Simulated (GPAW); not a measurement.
# NiO2 (P6_3/mmc) in GPAW: reference runs

Aim: a first look at NiO2 with PBE, on the cell as given.

Program: GPAW 26.7.0. These are calculated values, not measurements. Logs are shortened: lines on timing, memory, paths and dates and some standing lists are left out, and cuts for length are marked. The log counts tension as positive stress, the text compression.

### Step 1. Starting point

It takes space group P6_3/mmc (No. 194, hexagonal). The conventional cell has a = 2.912 Å, b = 2.912 Å, c = 10.555 Å, α = 90.00°, β = 90.00°, γ = 120.00°. Around Ni (site symmetry -3m) lie 6 O at 1.93 Å. Around O (site symmetry 3m) lie 3 Ni at 1.93 Å.

The cell comes from a database or a generator and needn't be the stable form of this composition.

### Step 2. Single point, PBE, collinear spin, ferromagnetic start

run.py

```python
from ase import Atoms
from ase.dft.bandgap import bandgap
from ase.io import write
from ase.units import Bohr, GPa
from gpaw import GPAW, PW
from gpaw.elf import elf_from_dft_calculation

atoms = Atoms(['Ni', 'Ni', 'O', 'O', 'O', 'O'],
              cell=[[2.9121517351, 0.0, 0.0],
                    [-1.4560758676, 2.5219973823, 0.0],
                    [0.0, 0.0, 10.55527]],
              scaled_positions=[[0.0, 0.0, 0.5],
                                [0.0, 0.0, 0.0],
                                [0.3333333333, 0.6666666667, 0.589079],
                                [0.3333333333, 0.6666666667, 0.910921],
                                [0.6666666667, 0.3333333333, 0.410921],
                                [0.6666666667, 0.3333333333, 0.089079]],
              pbc=True)
atoms.set_initial_magnetic_moments([1.0, 1.0, 0.0, 0.0, 0.0, 0.0])

calc = GPAW(mode=PW(800),
            xc='PBE',
            kpts={'size': (10, 10, 3), 'gamma': True},
            occupations={'name': 'fermi-dirac', 'width': 0.05},
            nbands=48,
            convergence={'density': 1e-05, 'energy': 1e-05},
            maxiter=150,
            txt='gpaw.txt')
atoms.calc = calc
energy = atoms.get_potential_energy()
forces = atoms.get_forces()
stress = atoms.get_stress()
calc.write('gs.gpw')
write('result.traj', atoms)
print(f'Energy: {energy:.6f} eV')
print('Forces (eV/A):')
print(forces.round(4))
print('Stress (GPa):', (stress / GPa).round(3))
print('Moments:', calc.get_magnetic_moments().round(3))
print('Fermi level:', round(calc.get_fermi_level(), 4), 'eV')
print(f'Gap: {bandgap(calc)[0]:.4f} eV, direct: {bandgap(calc, direct=True)[0]:.4f} eV')

# fields on the real-space grid
write('density.cube', atoms, data=calc.get_pseudo_density() * Bohr**3)
write('potential.cube', atoms, data=calc.get_electrostatic_potential())
write('spin.cube', atoms, data=(calc.get_pseudo_density(spin=0) - calc.get_pseudo_density(spin=1)) * Bohr**3)
write('elf.cube', atoms, data=elf_from_dft_calculation(calc).data)
```

Potentials or basis: GPAW PAW data sets (gpaw-data 1.2.1), pw.

Started as:

```console
$ OMP_NUM_THREADS=1 python run.py
```

gpaw.txt:

```text
__  _  _
 | _ |_)|_||  |
 |__||  | ||/\| - 26.7.0

Input parameters:
  mode=PW(ecut=800.0),
  convergence={'density': 1e-05, 'energy': 1e-05},
  kpts=MonkhorstPack(size=(10, 10, 3), gamma=True),
  maxiter=150,
  nbands=48,
  occupations=Occupations(name='fermi-dirac', width=0.05),
  xc=XC(name='PBE')

Diagonalizing LCAO Hamiltonian
Converting LCAO to pw mode

        O

        O

       Ni
           O

           O
       Ni

Atoms  # Å, Bohr magnetons
|   | symbol |         x |        y |        z |    initial magnetic moments |
|---|--------|-----------|----------|----------|-----------------------------|
| 0 |     Ni |  0.000000 | 0.000000 | 5.277635 | ( 0.0000,  0.0000,  1.0000) |
| 1 |     Ni |  0.000000 | 0.000000 | 0.000000 | ( 0.0000,  0.0000,  1.0000) |
| 2 |      O | -0.000000 | 1.681332 | 6.217888 | ( 0.0000,  0.0000,  0.0000) |
| 3 |      O | -0.000000 | 1.681332 | 9.615017 | ( 0.0000,  0.0000,  0.0000) |
| 4 |      O |  1.456076 | 0.840666 | 4.337382 | ( 0.0000,  0.0000,  0.0000) |
| 5 |      O |  1.456076 | 0.840666 | 0.940253 | ( 0.0000,  0.0000,  0.0000) |

Unit cell  # Å
| periodic |         x |        y |         z |   lengths |     angles |
|----------|-----------|----------|-----------|-----------|------------|
|      yes |  2.912152 | 0.000000 |  0.000000 |  2.912152 |  90.000000 |
|      yes | -1.456076 | 2.521997 |  0.000000 |  2.912152 |  90.000000 |
|      yes |  0.000000 | 0.000000 | 10.555270 | 10.555270 | 120.000000 |

Number of symmetries: 12
Symmetry operations  # r_c * U_cc + t_c -> r_c
|    | kind |            matrix            |
|----|------|------------------------------|
|  0 |  σ   |  1, 1, 0,  0,-1, 0,  0, 0, 1 |
|  1 |  S6  |  1, 1, 0, -1, 0, 0,  0, 0,-1 |
|  2 |  E   |  1, 0, 0,  0, 1, 0,  0, 0, 1 |
|  3 |  C2  |  1, 0, 0, -1,-1, 0,  0, 0,-1 |
|  4 |  C2  |  0, 1, 0,  1, 0, 0,  0, 0,-1 |
|  5 |  C3  |  0, 1, 0, -1,-1, 0,  0, 0, 1 |
|  6 |  S6  |  0,-1, 0,  1, 1, 0,  0, 0,-1 |
|  7 |  σ   |  0,-1, 0, -1, 0, 0,  0, 0, 1 |
|  8 |  σ   | -1, 0, 0,  1, 1, 0,  0, 0, 1 |
|  9 |  i   | -1, 0, 0,  0,-1, 0,  0, 0,-1 |
| 10 |  C3  | -1,-1, 0,  1, 0, 0,  0, 0, 1 |
| 11 |  C2  | -1,-1, 0,  0, 1, 0,  0, 0,-1 |

BZ-sampling:
  Number of BZ points: 300
  Number of IBZ points: 36

  Monkhorst-Pack size: [10, 10, 3]
  Monkhorst-Pack shift: [0.05, 0.05, 0.0]

K-points  # in reciprocal-cell coordinates
|     |                                coordinates |     weight |
|-----|--------------------------------------------|------------|
|   0 | (  0.00000000,   0.00000000,   0.00000000) | 0.00333333 |
|   1 | (  0.00000000,   0.00000000,   0.33333333) | 0.00666667 |
|   2 | (  0.10000000,   0.00000000,  -0.33333333) | 0.02000000 |
|   3 | (  0.10000000,   0.00000000,   0.00000000) | 0.02000000 |
|   4 | (  0.10000000,   0.00000000,   0.33333333) | 0.02000000 |
[... 76 lines left out ...]
    |    p |        |      18.182 |    0.598 |
    |    d |        |       0.000 |    0.619 |

    Using partial waves for O as LCAO basis

Reference energy: -90899.406099  # eV

eigensolver:
  PPCG
  Converge bands: occupied
  niter=2

density mixing:
  MSR1-Mixer
  Pratt-step length: 0.05
  Maximum mixing coefficient: 0.75
  Old densities: 10
  SVD Regularization: 0.005
  Good broyden scale: 1.0
  Trust region scale: 1.0
  Backstep threshold: 4.0
  History deletion threshold: 6.0
  Fourier metric: weight=20.0, sigma=0.015

occupation numbers:
  Fermi-Dirac:
    width: 0.0500  # eV

poisson solver:
  ecut: 6400.0  # eV

xc functional:
  name: PBE with 2 nearest neighbor stencil

convergence criteria:
- Maximum integral of absolute [dens]ity change: 1e-05 electrons / valence electron
- Maximum [total energy] change in last 3 cyles: 1e-05 eV / valence electron
- Maximum integral of absolute [eigenst]ate change: 4e-08 eV^2 / valence electron
maximum number of iterations: 150

SCF iterations
|iter     | |      energy | eigst |  dens |  magmom |
|---------|-|-------------|-------|-------|---------|
|iter:   1| |  -41.395883 | +0.62 |       |  +2.0005|
|iter:   2| |  -39.920585 | -1.19 | -0.89 |  +1.9008|
|iter:   3| |  -39.075533 | -2.03 | -1.00 |  +1.4670|
|iter:   4| |  -39.149849 | -2.51 | -1.25 |  +0.8854|
|iter:   5| |  -39.149298 | -2.72 | -1.41 |  +0.3285|
|iter:   6| |  -39.226761 | -3.09 | -1.84 |  -0.0151|
|iter:   7| |  -39.172629 | -3.46 | -1.84 |  -0.0497|
|iter:   8| |  -39.174984 | -4.56 | -2.34 |  -0.0382|
|iter:   9| |  -39.177207 | -4.67 | -2.60 |  -0.0080|
|iter:  10| |  -39.177406 | -5.34 | -3.12 |  +0.0008|
|iter:  11| |  -39.177422c| -6.20 | -3.59 |  +0.0010|
|iter:  12| |  -39.177424c| -7.46c| -4.21 |  +0.0003|
|iter:  13| |  -39.177424c| -8.27c| -4.59 |  +0.0000|
|iter:  14| |  -39.177424c| -8.11c| -5.06c|  -0.0001|

Converged in 14 steps
Energy contributions relative to reference atoms: (reference = -90899.406099)

Energy contributions:
  Kinetic:          20.821079
  Coulomb:         -25.608889
  Zero:              0.992828
  External:          0.000000
  Xc:              -35.382438
  Entropy:          -0.000009
  Spinorbit:         0.000000
  ----------------------------
  Free energy:     -39.177429
  Extrapolated:    -39.177424

dipole moment: (-6.101242, -10.567662, -22.114319)  # |e|*Ang

Total magnetic moment: (0.000000, 0.000000, -0.000055)

Local magnetic moments
|        x |        y |         z |
|----------|----------|-----------|
| 0.000000 | 0.000000 | -0.000010 |  # Ni   0
| 0.000000 | 0.000000 | -0.000011 |  # Ni   1
| 0.000000 | 0.000000 |  0.000007 |  # O    2
| 0.000000 | 0.000000 |  0.000007 |  # O    3
| 0.000000 | 0.000000 |  0.000007 |  # O    4
| 0.000000 | 0.000000 |  0.000007 |  # O    5

Fermi level: 1.503
Eigenvalues  # (at kpt = [0.000, 0.000, 0.000])
| band index |      eig [eV] | occ [0-1] |      eig [eV] | occ [0-1] |
|------------|---------------|-----------|---------------|-----------|
|          0 |       -63.421 |     1.000 |       -63.421 |     1.000 |
|        ... |               |           |               |           |
|         20 |        -0.419 |     1.000 |        -0.419 |     1.000 |
|         21 |        -0.021 |     1.000 |        -0.021 |     1.000 |
|         22 |        -0.021 |     1.000 |        -0.021 |     1.000 |
|         23 |        -0.006 |     1.000 |        -0.006 |     1.000 |
|         24 |        -0.006 |     1.000 |        -0.006 |     1.000 |
|         25 |         0.148 |     1.000 |         0.148 |     1.000 |
[... 8 lines left out ...]
|         34 |         9.637 |     0.000 |         9.637 |     0.000 |
|         35 |        11.486 |     0.000 |        11.486 |     0.000 |
|        ... |               |           |               |           |
|         47 |        24.108 |     0.000 |        24.108 |     0.000 |

Gap: 0.986 eV
Transition (v -> c):
  (s=0, k=3, n=27, [0.10, 0.00, 0.00]) -> (s=1, k=14, n=28, [0.30, 0.00, 0.00])
Direct/indirect transitions are different
Direct gap: 1.288 eV
Transition at: (s=0->1, k=8, n=27, [0.20, 0.00, 0.00])

Forces  # eV/Ang
|        x |        y |        z |
|----------|----------|----------|
|  0.00000 | -0.00000 |  0.00000 |  # Ni   0
|  0.00000 | -0.00000 |  0.00000 |  # Ni   1
| -0.00000 | -0.00000 | -0.36936 |  # O    2
| -0.00000 | -0.00000 |  0.36934 |  # O    3
|  0.00000 |  0.00000 |  0.36936 |  # O    4
|  0.00000 |  0.00000 | -0.36934 |  # O    5

Stress tensor  # eV/Ang^3
|        x |        y |        z |
|----------|----------|----------|
| 0.058781 | 0.000000 | 0.000000 |
| 0.000000 | 0.058781 | 0.000000 |
| 0.000000 | 0.000000 | 0.017085 |

# Writing to gs.gpw (mode='')
```

It took 4.9 min on 1 thread of Arm Neoverse V2, shared host; peak memory 0.46 GiB.

What came out:

```yaml
Free_energy: -39.1774 eV
Pressure: -7.2 GPa
Largest_force: 0.369 eV/Å
Band_gap_on_the_k_mesh: 0.99 eV, indirect (least direct gap 1.29 eV)
Net_moment: 0.00 μB per cell
```

Forces on the atoms (eV/Å):
```
Ni   0.000  0.000  0.000
Ni   0.000  0.000  0.000
O    0.000  0.000 -0.369
O    0.000  0.000  0.369
O    0.000  0.000  0.369
O    0.000  0.000 -0.369
```

Caveat: the stock nickel data set gives pressures a few GPa off other programs; the run has no moments, though such compounds are often magnetic; a magnetic state may lie lower; an odd mesh through Γ misses points on the zone boundary, where band edges often lie.
